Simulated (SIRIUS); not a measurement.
Wanted: the native input for a SIRIUS 7.12.0 run.

- Task: single point
- Functional: PBE
- Potentials or basis: all-electron FP-LAPW
- Cutoff: 175 eV
- Basis: apw+lo standard
- k mesh: 8 × 8 × 8
- Occupations: fermi-dirac, width 0.05 eV
- Spin: no spin polarisation
- Muffin tin radii: Ru 2.46, Ta 2.56 bohr
- Basis cutoff (gk_cutoff): 3.59 1/bohr
- Cutoff of density and potential (pw_cutoff): 20 1/bohr
- lmax of the basis: 11
- lmax of density and potential: 8
- Valence relativity: iora
- Core states: Ru 1s2s2p3s3p3d, Ta 1s2s2p3s3p3d4s4p4d
- Local orbitals (radial functions): Ru 13, Ta 17
- Reference energy of the basis: 0.44 Ha
- Smallest sphere radius times basis cutoff: 8.83
- Start of the SCF: LDA density

Crystal: TaRu.

```
Ta Ru
1.0
     3.18700    0.00000    0.00000
     0.00000    3.18700    0.00000
     0.00000    0.00000    3.18700
Ta Ru
1 1
Direct
  0.48425 0.49952 0.50697
  0.99765 0.98340 0.00617
```

The cell isn't the ideal one: atoms moved at random.

One way to write it, as run:

sirius.json

```json
{
  "control": {
    "processing_unit": "cpu",
    "std_evp_solver_name": "lapack",
    "gen_evp_solver_name": "lapack",
    "verbosity": 2,
    "print_forces": true,
    "ortho_rf": true,
    "use_second_variation": true,
    "rmt_max": 3.0,
    "num_bands_to_print": 24,
    "save_wf": true
  },
  "parameters": {
    "electronic_structure_method": "full_potential_lapwlo",
    "xc_functionals": ["XC_GGA_X_PBE", "XC_GGA_C_PBE"],
    "core_relativity": "dirac",
    "valence_relativity": "iora",
    "num_fv_states": 33,
    "smearing": "fermi_dirac",
    "smearing_width": 0.0018374661,
    "pw_cutoff": 20,
    "gk_cutoff": 3.59,
    "lmax_apw": 11,
    "lmax_rho": 8,
    "lmax_pot": 8,
    "num_mag_dims": 0,
    "auto_rmt": 0,
    "ngridk": [8, 8, 8],
    "shiftk": [0, 0, 0],
    "num_dft_iter": 80,
    "energy_tol": 1e-07,
    "density_tol": 1e-05,
    "use_symmetry": true
  },
  "settings": {"tol_ne": 1e-10},
  "iterative_solver": {"type": "exact"},
  "mixer": {"type": "anderson", "beta": 0.5, "max_history": 8},
  "unit_cell": {
    "lattice_vectors": [[6.0225571592, 0.0, 0.0], [0.0, 6.0225571592, 0.0], [0.0, 0.0, 6.0225571592]],
    "atom_types": ["Ru", "Ta"],
    "atom_files": {"Ru": "Ru.json", "Ta": "Ta.json"},
    "atoms": {"Ru": [[-0.002346, -0.016601, 0.006169]], "Ta": [[0.484248, 0.499521, 0.50697]]}
  }
}
```

Ru.json

```json
{
  "name": "ruthenium",
  "symbol": "Ru",
  "number": 44,
  "mass": 101.07,
  "rmin": 1e-06,
  "rmt": 2.46,
  "nrmt": 800,
  "rinf": 16.17,
  "core": "1s2s2p3s3p3d",
  "valence": [
    {"basis": [{"enu": 0.24, "dme": 0, "n": 0, "auto": 0}, {"enu": 0.24, "dme": 1, "n": 0, "auto": 0}]},
    {"l": 0, "n": 1, "basis": [{"enu": 0.34, "dme": 0, "n": 0, "auto": 0}]},
    {"l": 1, "n": 2, "basis": [{"enu": 0.34, "dme": 0, "n": 0, "auto": 0}]},
    {"l": 2, "n": 3, "basis": [{"enu": 0.34, "dme": 0, "n": 0, "auto": 0}]},
    {"l": 3, "n": 4, "basis": [{"enu": 0.34, "dme": 0, "n": 0, "auto": 0}]}
  ],
  "lo": [
    {"l": 0, "basis": [{"enu": 0.34, "dme": 0, "n": 0, "auto": 0}, {"enu": 0.34, "dme": 1, "n": 0, "auto": 0}]},
    {
      "l": 0,
      "basis": [{"enu": -2.2955, "dme": 0, "n": 4, "auto": 1}, {"enu": -2.2955, "dme": 1, "n": 4, "auto": 1}]
    },
    {
      "l": 0,
      "basis": [{"enu": -2.2955, "dme": 1, "n": 4, "auto": 1}, {"enu": 0.34, "dme": 0, "n": 0, "auto": 0}]
    },
    {"l": 0, "basis": [{"enu": 0.34, "dme": 0, "n": 0, "auto": 0}, {"enu": 2.9839, "dme": 0, "n": 0, "auto": 0}]},
    {"l": 1, "basis": [{"enu": 0.34, "dme": 0, "n": 0, "auto": 0}, {"enu": 0.34, "dme": 1, "n": 0, "auto": 0}]},
    {
      "l": 1,
      "basis": [{"enu": -1.2022, "dme": 0, "n": 4, "auto": 1}, {"enu": -1.2022, "dme": 1, "n": 4, "auto": 1}]
    },
    {
      "l": 1,
      "basis": [{"enu": -1.2022, "dme": 1, "n": 4, "auto": 1}, {"enu": 0.34, "dme": 0, "n": 0, "auto": 0}]
    },
    {"l": 1, "basis": [{"enu": 0.34, "dme": 0, "n": 0, "auto": 0}, {"enu": 3.3805, "dme": 0, "n": 0, "auto": 0}]},
    {"l": 2, "basis": [{"enu": 0.34, "dme": 0, "n": 0, "auto": 0}, {"enu": 0.34, "dme": 1, "n": 0, "auto": 0}]},
    {"l": 2, "basis": [{"enu": 0.34, "dme": 1, "n": 0, "auto": 0}, {"enu": 0.34, "dme": 2, "n": 0, "auto": 0}]},
    {"l": 2, "basis": [{"enu": 0.34, "dme": 0, "n": 0, "auto": 0}, {"enu": 2.9178, "dme": 0, "n": 0, "auto": 0}]},
    {"l": 3, "basis": [{"enu": 0.34, "dme": 0, "n": 0, "auto": 0}, {"enu": 0.34, "dme": 1, "n": 0, "auto": 0}]},
    {"l": 3, "basis": [{"enu": 0.34, "dme": 0, "n": 0, "auto": 0}, {"enu": 3.2153, "dme": 0, "n": 0, "auto": 0}]}
  ],
  "free_atom": [... radial grid and density of the free atom, the start of the SCF ...]
}
```

Ta.json

```json
{
  "name": "tantalum",
  "symbol": "Ta",
  "number": 73,
  "mass": 180.94788,
  "rmin": 1e-06,
  "rmt": 2.56,
  "nrmt": 800,
  "rinf": 15.8,
  "core": "1s2s2p3s3p3d4s4p4d",
  "valence": [
    {"basis": [{"enu": 0.24, "dme": 0, "n": 0, "auto": 0}, {"enu": 0.24, "dme": 1, "n": 0, "auto": 0}]},
    {"l": 0, "n": 1, "basis": [{"enu": 0.34, "dme": 0, "n": 0, "auto": 0}]},
    {"l": 1, "n": 2, "basis": [{"enu": 0.34, "dme": 0, "n": 0, "auto": 0}]},
    {"l": 2, "n": 3, "basis": [{"enu": 0.34, "dme": 0, "n": 0, "auto": 0}]},
    {"l": 3, "n": 4, "basis": [{"enu": 0.34, "dme": 0, "n": 0, "auto": 0}]},
    {"l": 4, "n": 5, "basis": [{"enu": 0.34, "dme": 0, "n": 0, "auto": 0}]}
  ],
  "lo": [
    {"l": 0, "basis": [{"enu": 0.34, "dme": 0, "n": 0, "auto": 0}, {"enu": 0.34, "dme": 1, "n": 0, "auto": 0}]},
    {
      "l": 0,
      "basis": [{"enu": -2.1972, "dme": 0, "n": 5, "auto": 1}, {"enu": -2.1972, "dme": 1, "n": 5, "auto": 1}]
    },
    {
      "l": 0,
      "basis": [{"enu": -2.1972, "dme": 1, "n": 5, "auto": 1}, {"enu": 0.34, "dme": 0, "n": 0, "auto": 0}]
    },
    {"l": 0, "basis": [{"enu": 0.34, "dme": 0, "n": 0, "auto": 0}, {"enu": 2.7814, "dme": 0, "n": 0, "auto": 0}]},
    {"l": 1, "basis": [{"enu": 0.34, "dme": 0, "n": 0, "auto": 0}, {"enu": 0.34, "dme": 1, "n": 0, "auto": 0}]},
    {
      "l": 1,
      "basis": [{"enu": -0.9703, "dme": 0, "n": 5, "auto": 1}, {"enu": -0.9703, "dme": 1, "n": 5, "auto": 1}]
    },
    {
      "l": 1,
      "basis": [{"enu": -0.9703, "dme": 1, "n": 5, "auto": 1}, {"enu": 0.34, "dme": 0, "n": 0, "auto": 0}]
    },
    {"l": 1, "basis": [{"enu": 0.34, "dme": 0, "n": 0, "auto": 0}, {"enu": 3.1476, "dme": 0, "n": 0, "auto": 0}]},
    {"l": 2, "basis": [{"enu": 0.34, "dme": 0, "n": 0, "auto": 0}, {"enu": 0.34, "dme": 1, "n": 0, "auto": 0}]},
    {"l": 2, "basis": [{"enu": 0.34, "dme": 1, "n": 0, "auto": 0}, {"enu": 0.34, "dme": 2, "n": 0, "auto": 0}]},
    {"l": 2, "basis": [{"enu": 0.34, "dme": 0, "n": 0, "auto": 0}, {"enu": 2.7204, "dme": 0, "n": 0, "auto": 0}]},
    {"l": 3, "basis": [{"enu": 0.34, "dme": 0, "n": 0, "auto": 0}, {"enu": 0.34, "dme": 1, "n": 0, "auto": 0}]},
    {
      "l": 3,
      "basis": [{"enu": -0.4447, "dme": 0, "n": 4, "auto": 1}, {"enu": -0.4447, "dme": 1, "n": 4, "auto": 1}]
    },
    {
      "l": 3,
      "basis": [{"enu": -0.4447, "dme": 1, "n": 4, "auto": 1}, {"enu": 0.34, "dme": 0, "n": 0, "auto": 0}]
    },
    {"l": 3, "basis": [{"enu": 0.34, "dme": 0, "n": 0, "auto": 0}, {"enu": 3.88, "dme": 0, "n": 0, "auto": 0}]},
    {"l": 4, "basis": [{"enu": 0.34, "dme": 0, "n": 0, "auto": 0}, {"enu": 0.34, "dme": 1, "n": 0, "auto": 0}]},
    {"l": 4, "basis": [{"enu": 0.34, "dme": 0, "n": 0, "auto": 0}, {"enu": 3.2697, "dme": 0, "n": 0, "auto": 0}]}
  ],
  "free_atom": [... radial grid and density of the free atom, the start of the SCF ...]
}
```

sirius_start.json

```json
{
  "control": {
    "processing_unit": "cpu",
    "std_evp_solver_name": "lapack",
    "gen_evp_solver_name": "lapack",
    "verbosity": 1,
    "print_forces": false,
    "ortho_rf": true,
    "use_second_variation": true,
    "rmt_max": 3.0,
    "num_bands_to_print": 24,
    "save_wf": false
  },
  "parameters": {
    "electronic_structure_method": "full_potential_lapwlo",
    "xc_functionals": ["XC_LDA_X", "XC_LDA_C_PW"],
    "core_relativity": "dirac",
    "valence_relativity": "iora",
    "num_fv_states": 33,
    "smearing": "fermi_dirac",
    "smearing_width": 0.0055123983,
    "pw_cutoff": 20,
    "gk_cutoff": 2.88,
    "lmax_apw": 11,
    "lmax_rho": 8,
    "lmax_pot": 8,
    "num_mag_dims": 0,
    "auto_rmt": 0,
    "ngridk": [3, 3, 3],
    "shiftk": [0, 0, 0],
    "num_dft_iter": 30,
    "energy_tol": 0.01,
    "density_tol": 0.05,
    "use_symmetry": true
  },
  "settings": {"tol_ne": 1e-10},
  "iterative_solver": {"type": "exact"},
  "mixer": {"type": "anderson", "beta": 0.5, "max_history": 8},
  "unit_cell": {
    "lattice_vectors": [[6.0225571592, 0.0, 0.0], [0.0, 6.0225571592, 0.0], [0.0, 0.0, 6.0225571592]],
    "atom_types": ["Ru", "Ta"],
    "atom_files": {"Ru": "Ru.json", "Ta": "Ta.json"},
    "atoms": {"Ru": [[-0.002346, -0.016601, 0.006169]], "Ta": [[0.484248, 0.499521, 0.50697]]}
  }
}
```

Potentials or basis: all-electron FP-LAPW, apw+lo standard.

The run is started by

```console
$ OMP_NUM_THREADS=1 sirius.scf --input=sirius_start.json --output=start.json
$ OMP_NUM_THREADS=1 sirius.scf --input=sirius.json --output=output.json --task=1
```

It gave:

```
Largest force                                     : 0.264 eV/Å
Band gap on the k mesh                            : none (metal or under the smearing width)
All electrons inside the program's atomic spheres : Ta 70.96; Ru 42.66 (radii Ru 2.46, Ta 2.56 bohr)
```

It took 5.6 min on 1 thread of Arm Neoverse V1, with other jobs on the host, peak memory 1.1 GiB.
